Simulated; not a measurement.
Bulk crystal (ZnO) after relaxation:

Space group P6_3mc (No. 186). a = 3.230 Å, b = 3.230 Å, c = 5.214 Å, α = 90.00°, β = 90.00°, γ = 120.00°
```csv
atom,site,symmetry,x,y,z
Zn,2b,3m.,0.3333,0.6667,0.0016
O,2b,3m.,0.3333,0.6667,0.3805
```

Miller indices refer to the conventional cell of P6_3mc (No. 186), a = 3.230 Å, b = 3.230 Å, c = 5.214 Å, α = 90.00°, β = 90.00°, γ = 120.00°. The bulk's gap is 0.70 eV.

Consider the (101) slab of 20 planes, 11.9 Å thick with 15 Å of vacuum as cut; outer planes Zn (top) and Zn (bottom), all atoms relaxed.

Computed with DFT PBEsol, scalar-relativistic, plane waves, PAW. Settings: cutoff 420 eV, Γ-centred mesh 9×5×1 on the computed 20-atom cell, Gaussian smearing of 0.05 eV; no spin polarisation. The cell repeats along c with a dipole correction in the vacuum.

This cut of an insulator is polar or leaves open shells, so the slab is metallic here; real surfaces compensate by reconstruction or adsorbates. The slab's middle planes relax by over 3 % too, so it holds no bulk-like region. On relaxing, some neighbouring planes pass each other, so their spacing turns negative.

(1) Predict the surface energy (mean of both faces).

(2) Give the gap of the slab on the mesh.

(3) Give the work function.

(4) Give the dipole of the slab along +c, per cell.

(5) The top two planes lie 1.120 Å apart in the bulk. How does relaxation change this?

Spin polarisation was left out, and a magnetic state may lie lower.

Results:

(1) 1.59 J/m².

(2) None (metal or semimetal).

(3) 3.50 eV (top), 5.72 eV (bottom).

(4) 0.23 e·Å.

(5) The spacing becomes 0.111 Å (-90.1 %).

Wall times, where recorded: PBEsol cell relaxation (4 atoms), 19 s; PBEsol single point (2 runs, 4 to 20 atoms), 2.5 to 88 s each; PBEsol relaxation (20 atoms), 24 min. They ran on 2 threads of various AMD EPYC and Intel Xeon processors. Launch command: `dft run input.yaml --threads 2 --pin off --max-ram 5120MiB --backend cpu --events-out ev --progress --plain --runs-dir out`. The times give a sense of scale, and aren't a controlled comparison. The hosts were shared with other jobs. The program was a development build.
